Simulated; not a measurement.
A 10-atom cell of CdCO3 started from a crystallographic database at its r2SCAN geometry, run in a PAW code at 3 levels of theory. Calculated for a static, non-magnetic cell.

The LDA input:
```yaml
crystal:
  lattice:
    - [2.4723631341, 1.4274195211, 5.4333514762]
    - [-2.4723631341, 1.4274195211, 5.4333514762]
    - [0.0, -2.8548390419, 5.4333514762]
  atoms:
    - { symbol: Cd, position: [0.0, 0.0, 0.0] }
    - { symbol: Cd, position: [0.5, 0.5, 0.5] }
    - { symbol: C, position: [0.25, 0.25, 0.25] }
    - { symbol: C, position: [0.75, 0.75, 0.75] }
    - { symbol: O, position: [0.5100505197, 0.9899494803, 0.25] }
    - { symbol: O, position: [0.25, 0.5100505197, 0.9899494803] }
    - { symbol: O, position: [0.9899494803, 0.25, 0.5100505197] }
    - { symbol: O, position: [0.4899494803, 0.0100505197, 0.75] }
    - { symbol: O, position: [0.75, 0.4899494803, 0.0100505197] }
    - { symbol: O, position: [0.0100505197, 0.75, 0.4899494803] }
kpoints:
  mp_grid: { grid: [6, 6, 6] }
  band_path:
    path:
      - [0.0, 0.0, 0.0]
      - [0.5, 0.5, 0.5]
      - [0.7873207725, 0.2126792275, 0.5]
      - [0.5, -0.2126792275, 0.2126792275]
      - [0.5, 0.0, 0.0]
      - [0.3563396138, -0.3563396138, 0.0]
      - [0.6436603862, 0.0, 0.3563396138]
      - [0.5, 0.0, 0.5]
      - [0.0, 0.5, 0.5]
    npoints: 1
hamiltonian:
  xc: lda
  pseudopotentials: { paw: { folder: soft_1 } }
scf:
  occupations: { method: fixed }
  n_extra_bands: 6
output:
  forces: true
  stress: true
  eigenvalues: true
```

Main results, then, where recorded, the levels near the gap in eV from the Fermi energy (columns number the bands from 0), one row a point of the path (Γ, T, H₂, H₀, L, S₀, S₂, F, F):
```
Crystal: 10 atoms, lattice volume = 115.049 Å³
Symmetry: 12 space group operations
Space group: R-3c (ITA 167)
```
```
Basis set: ecut = 420 eV, 2251 PW (Γ)
Bands: 48, of which v1, the nominal top of the filled ones, is band 42 counted from 1 (41 counted from 0)
k-points: 32 of 216
Free energy (F): -20052.045319 eV
Fermi energy:    6.831755 eV
--- Forces (eV/Å), atoms counted from 1 ---
  atom   1  Cd      0.00000      0.00000      0.00000
  atom   2  Cd      0.00000      0.00000      0.00000
  atom   3  C       0.00000      0.00000      0.00000
  atom   4  C       0.00000      0.00000      0.00000
  atom   5  O       0.00431      0.00000      0.00000
  atom   6  O     -0.00215      0.00373      0.00000
  atom   7  O     -0.00215    -0.00373      0.00000
  atom   8  O     -0.00431      0.00000      0.00000
  atom   9  O       0.00215    -0.00373      0.00000
  atom  10  O       0.00215      0.00373      0.00000
--- Stress (GPa, compression-positive) ---
       -5.391540       0.000000       0.000000
        0.000000      -5.391540       0.000000
        0.000000       0.000000      -5.043158
  P = ⅓ Tr σ = -5.2754 GPa (-52.754 kbar)
```
```tsv
band_37	band_38	band_39	band_40	band_41	band_42	band_43	band_44
-1.312	-1.312	-1.310	-0.963	-0.963	2.685	4.102	4.936
-1.692	-1.568	-1.568	-1.568	-1.568	3.328	3.328	5.940
-2.160	-1.547	-1.547	-0.251	-0.251	5.141	5.141	5.634
-2.160	-1.547	-1.547	-0.251	-0.251	5.141	5.141	5.634
-1.808	-1.317	-1.317	-0.365	-0.365	4.745	4.745	5.495
-2.081	-1.683	-1.474	-0.305	-0.144	5.111	5.345	5.467
-2.081	-1.683	-1.474	-0.305	-0.144	5.111	5.345	5.467
-1.926	-1.618	-1.120	-0.806	0.000	4.905	5.289	5.445
-1.926	-1.618	-1.120	-0.806	0.000	4.905	5.289	5.445
```

LDA gives an indirect gap of 2.69 eV, from F to Γ; the least direct gap is 3.65 eV at Γ.

r2SCAN. Against the first input these blocks differ (the band path and keys that only write files left aside):
```yaml
hamiltonian:
  xc: r2scan
  pseudopotentials: { paw: { folder: soft_1 } }
```

```
Basis set: ecut = 500 eV, 2887 PW (Γ)
Bands: 48, of which v1, the nominal top of the filled ones, is band 42 counted from 1 (41 counted from 0)
k-points: 32 of 216
Free energy (F): -20450.806539 eV
Fermi energy:    6.757396 eV
--- Forces (eV/Å), atoms counted from 1 ---
  atom   1  Cd      0.00000      0.00000      0.00000
  atom   2  Cd      0.00000      0.00000      0.00000
  atom   3  C       0.00000      0.00000      0.00000
  atom   4  C       0.00000      0.00000      0.00000
  atom   5  O       0.00129      0.00000      0.00000
  atom   6  O     -0.00065      0.00112      0.00000
  atom   7  O     -0.00065    -0.00112      0.00000
  atom   8  O     -0.00129      0.00000      0.00000
  atom   9  O       0.00065    -0.00112      0.00000
  atom  10  O       0.00065      0.00112      0.00000
--- Stress (GPa, compression-positive) ---
        0.022205       0.000000       0.000000
        0.000000       0.022205       0.000000
        0.000000       0.000000       0.007157
  P = ⅓ Tr σ = 0.0172 GPa (0.172 kbar)
```
```tsv
band_37	band_38	band_39	band_40	band_41	band_42	band_43	band_44
-1.309	-1.309	-1.277	-0.932	-0.932	3.459	4.969	5.691
-1.608	-1.549	-1.549	-1.549	-1.549	4.191	4.191	6.740
-2.129	-1.518	-1.518	-0.250	-0.250	6.034	6.034	6.522
-2.129	-1.518	-1.518	-0.250	-0.250	6.034	6.034	6.522
-1.771	-1.299	-1.299	-0.362	-0.362	5.627	5.627	6.369
-2.036	-1.657	-1.447	-0.303	-0.146	6.004	6.270	6.316
-2.036	-1.657	-1.447	-0.303	-0.146	6.004	6.270	6.316
-1.886	-1.618	-1.094	-0.791	0.000	5.777	6.133	6.441
-1.886	-1.618	-1.094	-0.791	0.000	5.777	6.133	6.441
```

r2SCAN gives an indirect gap of 3.46 eV, from F to Γ; the least direct gap is 4.39 eV at Γ. The mean stress is close to zero (0.02 GPa).

Problem. Another run on the same cell gave
```
Basis set: ecut = 420 eV, 2251 PW (Γ)
Bands: 48, of which v1, the nominal top of the filled ones, is band 42 counted from 1 (41 counted from 0)
k-points: 13 of 64
hybrid outer 1: dexx = +5.349e-2 eV, tail = 1.62e-4 eV
hybrid outer 2: dexx = +4.309e-6 eV, tail = 8.55e-8 eV, Δε = 2.81e-3 eV, ΔF = 7.22e-3 eV/Å
hybrid outer 3: dexx = +2.132e-9 eV, tail = 1.30e-9 eV, Δε = 1.10e-4 eV, ΔF = 2.57e-4 eV/Å
Free energy (F): -20419.915538 eV
Fermi energy:    5.503390 eV
--- Forces (eV/Å), atoms counted from 1 ---
  atom   1  Cd      0.00000      0.00000      0.00000
  atom   2  Cd      0.00000      0.00000      0.00000
  atom   3  C       0.00000      0.00000      0.00000
  atom   4  C       0.00000      0.00000      0.00000
  atom   5  O     -0.46666      0.00000      0.00000
  atom   6  O       0.23333    -0.40414      0.00000
  atom   7  O       0.23333      0.40414      0.00000
  atom   8  O       0.46666      0.00000      0.00000
  atom   9  O     -0.23333      0.40414      0.00000
  atom  10  O     -0.23333    -0.40414      0.00000
--- Stress (GPa, compression-positive) ---
       -1.550859       0.000000       0.000000
        0.000000      -1.550859       0.000000
        0.000000       0.000000       1.284286
  P = ⅓ Tr σ = -0.6058 GPa (-6.058 kbar)
```
```tsv
band_37	band_38	band_39	band_40	band_41	band_42	band_43	band_44
-1.356	-1.273	-1.273	-0.879	-0.879	5.492	7.016	7.835
-1.683	-1.549	-1.549	-1.549	-1.549	6.214	6.214	8.922
-2.124	-1.452	-1.452	-0.263	-0.263	8.152	8.152	8.678
-2.124	-1.452	-1.452	-0.263	-0.263	8.152	8.152	8.678
-1.722	-1.246	-1.246	-0.386	-0.386	7.716	7.716	8.481
-2.011	-1.601	-1.379	-0.320	-0.154	8.114	8.417	8.440
-2.011	-1.601	-1.379	-0.320	-0.154	8.114	8.417	8.440
-1.824	-1.653	-0.998	-0.835	0.000	7.882	8.280	8.568
-1.824	-1.653	-0.998	-0.835	0.000	7.882	8.280	8.568
```
Which level of theory and mesh gave it?

Solution. It is PBE0, judged by the exchange loop and the size of the gap (a near hybrid could fit too), on 4×4×4; the blocks that differ from the first input, but for the band path:
```yaml
kpoints:
  mp_grid: { grid: [4, 4, 4] }
hamiltonian:
  xc: pbe0
  pseudopotentials: { paw: { folder: soft_1 } }
```
PBE0 gives an indirect gap of 5.49 eV, from F to Γ; the least direct gap is 6.37 eV at Γ. The mean pressure at these positions is -0.6 GPa, compression counted positive. (The program warns that its thresholds are loose for a hybrid's stress.)

The hybrids run on coarser meshes, which limits their stresses and small splittings of levels.

Totals of different functionals can't be compared.

Spin-orbit coupling is left out.

The meshes of the hybrids are coarse, so their gaps aren't converged to the digits shown.

The PAW potentials are those of the set soft_1; totals can't be set beside those of other sets.

Wall-clock times with 10 atoms in the input: LDA single point, 2.7 s; PBE band structure, 4.2 s; r2SCAN single point, 5.7 s; PBE relaxation, 16 s; r2SCAN relaxation, 18 s; PBE0 single point, 82 s. They ran on 4 threads of Intel Xeon 6975P-C (Granite Rapids). Launch command: `dft run input.yaml --threads 4 --pin off --max-ram 7372MiB --backend cpu --events-out ev --progress --plain --runs-dir out`. The times give a sense of scale, and aren't a controlled comparison. The hosts were shared, and the program was a development build.
